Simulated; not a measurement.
A plane-wave DFT run (scalar-relativistic PAW potentials unless the input names others): input and command.

```yaml
crystal:
  lattice:
    - [0.0, 1.9270573436, 1.9270573436]
    - [1.9270573436, 0.0, 1.9270573436]
    - [1.9270573436, 1.9270573436, 0.0]
  atoms:
    - { symbol: Re, position: [0.0, 0.0, 0.0] }
basis:
  ecutwfc: 500
  ecutrho_ratio: 1
kpoints:
  mp_grid: { grid: [18, 18, 18] }
hamiltonian:
  xc: r2scan
scf:
  occupations: { method: gaussian, width: 0.1 }
  max_iter: 75
output:
  forces: true
  eigenvalues: true
  stress: true
```

```bash
dft run input.yaml --threads 1 --pin off --max-ram 2560MiB --backend cpu --events-out ev --progress --plain --runs-dir out
```

Abridged log:
```
Basis set: ecut = 500 eV, 339 PW (Γ), exchange–correlation on 64×64×64 points (64 copies of the dense FFT grid, shifted against one another)
Bands: 12, of which v1, the nominal top of the filled ones, is band 8 counted from 1 (7 counted from 0)
Symmetry: 48 space group operations
k-points: 195 of 5832
SCF iter   1: F=—  HF=-10880.949125 eV  |F-HF|=—  |Δ(HF+E_count)|=         —  Δρ=1.40e-2  dr2=9.66e-3  dr2_τ=1.40e-1  ethr=1.77e-3  ⟨swp⟩=5.0  Hψ=14131  notcnv=0
SCF iter   2: F=—  HF=-10880.983922 eV  |F-HF|=—  |Δ(HF+E_count)|=   3.48e-2  Δρ=7.72e-3  dr2=1.56e-3  dr2_τ=7.01e-5  ethr=6.44e-5  ⟨swp⟩=2.0  Hψ=6165  notcnv=0  defer=75
SCF iter   3: F=—  HF=-10880.986322 eV  |F-HF|=—  |Δ(HF+E_count)|=   2.40e-3  Δρ=1.90e-3  dr2=8.01e-5  dr2_τ=3.84e-6  ethr=1.04e-5  ⟨swp⟩=2.0  Hψ=3731  notcnv=0  defer=75
SCF iter   4: F=—  HF=-10880.986509 eV  |F-HF|=—  |Δ(HF+E_count)|=   1.87e-4  Δρ=1.77e-4  dr2=9.07e-7  dr2_τ=1.30e-6  ethr=5.34e-7  ⟨swp⟩=2.0  Hψ=3731  notcnv=0  defer=75
SCF iter   5: F=-10880.986511 eV  HF=-10880.986511 eV  |F-HF|=2.75e-8  |Δ(HF+E_count)|=   2.12e-6  Δρ=2.36e-5  dr2=1.70e-8  dr2_τ=1.65e-8  ethr=6.05e-9  ⟨swp⟩=2.0  Hψ=3745  notcnv=0  defer=75
SCF iter   6: F=-10880.986511 eV  HF=-10880.986511 eV  |F-HF|=3.15e-10  |Δ(HF+E_count)|=   3.12e-8  Δρ=2.63e-6  dr2=2.40e-10  dr2_τ=1.73e-10  ethr=1.13e-10  ⟨swp⟩=3.6  Hψ=8760  notcnv=0
SCF 1 converged in 6 iterations: F = -10880.986511 eV  dr2 = 2.40e-10
SCF converged after 6 iterations
Free energy (F): -10880.986511 eV
Harris-Foulkes:  -10880.986511 eV  (|F-HF|=3.15e-10)
Internal energy: -10880.982527 eV  (E = F + TS)
E sigma→0 (E₀):  -10880.984519 eV
Entropy (-TS):   -0.003984 eV (-3.984 meV/atom)
Fermi energy:    24.943363 eV
--- Forces (eV/Å), atoms counted from 1 ---
  atom   1  Re     0.00000000     0.00000000     0.00000000
--- Stress (GPa, compression-positive) ---
       34.038658       0.000000       0.000000
        0.000000      34.038658       0.000000
        0.000000       0.000000      34.038658
  P = ⅓ Tr σ = 34.0387 GPa (340.387 kbar)
```

Find the fault.

The fault is a density cutoff too low for products of the waves, which reach up to 4 times the waves' cutoff (basis.ecutrho_ratio: not typed → 1, the first being the value of the sound run). Setting it back cures it. The log, from which this was withheld above, says: «Warning: basis.ecutrho_ratio = 1 (ecutrho = 500 eV) is below the records' recommended 2000 eV» «settings of this run that can trade accuracy for cost: basis.ecutrho_ratio < 4. Do not mix this run's numbers with those of runs without the same settings; the input reference describes each key» The run converged all the same, with an energy at zero smearing 251 meV/atom below the reference's, pressure 34.04 GPa, largest force 0.000 eV/Å, no gap on the mesh, so convergence alone doesn't show that an input is right. A reference run from the same start on usual settings converged with pressure 12.58 GPa, largest force 0.000 eV/Å, no gap on the mesh.

The run took 4.8 s on 1 thread of Arm Neoverse V2 (shared host), peak memory 0.32 GiB.